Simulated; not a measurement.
Space group Pmmn:1 (No. 59). a = 3.220 Å, b = 3.895 Å, c = 7.809 Å, α = 90.00°, β = 90.00°, γ = 90.00°
```
atom site symmetry x y z
  Cr    2a mm2  0.0000  0.0000  0.1093
  Cl    2b mm2  0.0000  0.5000  0.6727
   O    2b mm2  0.5000  0.0000  0.9471
```

Equation of state of this CrClO structure (not necessarily the ground state), with shape and atoms relaxed at each volume where symmetry leaves them free. The calculation used DFT PBE+U+D3(BJ), scalar-relativistic, plane waves, PAW.

Plane waves to 420 eV, a k mesh through Γ of 8×8×4 on the computed 6-atom cell and Gaussian smearing (0.02 eV); U_eff Cr 3.70 eV on the d shells (Löwdin-orthogonalised atomic orbitals); collinear spin.

```csv
V (Å³/atom),E − E(largest V) (meV/atom),P (GPa),gap on mesh (eV)
14.363,24.29,6.53,1.62
14.853,8.31,4.09,1.63
15.343,-1.16,2.25,1.64
15.832,-5.78,0.92,1.65
16.322,-7.00,-0.02,1.67
16.812,-6.01,-0.63,1.69
17.301,-3.77,-0.86,1.71
17.954,0.00,-0.96,1.73
```

Problem. Fit a third-order Birch–Murnaghan equation to E(V).

Solution. V0 = 16.32 Å³/atom, B0 = 24 GPa, B0' = 14.4. B0' is unusual or poorly fixed by this range.

The state reached may not be the lowest one. Moments started parallel, and an antiferromagnetic order may lie lower. An atom lies near a switch of its D3 coefficient C6 between reference coordination numbers, so the dispersion energy changes steeply there and can make or shift the minimum.

Cost: 8 runs of about 33 core-minutes in all, on Arm Neoverse V2 (shared hosts).